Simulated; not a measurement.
SnPt: pressure against volume, fitted

```
CELL_PARAMETERS angstrom
4.10140 0.00000 0.00000
-2.05070 3.55192 0.00000
0.00000 0.00000 5.44050
ATOMIC_POSITIONS crystal
Sn 0.33333 0.66667 0.25000
Sn 0.66667 0.33333 0.75000
Pt 0.00000 0.00000 0.00000
Pt 0.00000 0.00000 0.50000
```

Atom numbers follow the list: Sn1, Sn2, Pt3, Pt4.

The cell is COD entry 1537667, as deposited and not checked against the literature; nothing was relaxed.

Spin–orbit coupling is left out, though it moves levels of the heavy atoms by tenths of an eV or more.

Method: DFT, PBEsol, all-electron LAPW, scalar-relativistic.

Sampling and basis: a Γ-centred 9×9×6 k mesh, Fermi–Dirac smearing of 0.08 eV, basis error target 0.5 meV/atom, no spin polarisation.

The cell is scaled evenly. Fractional coordinates are held (clamped ions).

| V (Å³/atom) | P (GPa) |
| --- | --- |
| 19.022 | 8.75 |
| 19.418 | 4.97 |
| 19.616 | 3.24 |
| 19.814 | 1.62 |
| 20.012 | 0.10 |
| 20.210 | -1.34 |
| 20.607 | -3.95 |
| 21.003 | -6.25 |

Fit a third-order Birch–Murnaghan curve to the pressures.

P = (3B0/2)(y^(7/2) − y^(5/2))[1 + (3/4)(B0′ − 4)(y − 1)] with y = (V0/V)^(2/3) fits within 0.01 GPa for V0 = 20.025 Å³/atom, B0 = 148.7 GPa and B0′ = 5.26.

Predict the pressure at the withheld volume, 18.625 Å³/atom.

There y = 1.0495, so the fit gives 13.04 GPa; the run gave 13.03 GPa.

Run times: 9 timed runs behind this (inputs of 4 atoms) took 57 s to 2 min of wall time each (median 91 s), on one thread of Arm Neoverse V1 or Intel Xeon 6975P-C (Granite Rapids). Launch command: `dft run input.yaml --threads 1 --pin off --max-ram 4096MiB --backend cpu --events-out ev --progress --plain --runs-dir out`. The hosts were shared, so the times are rough. The program was a development build.
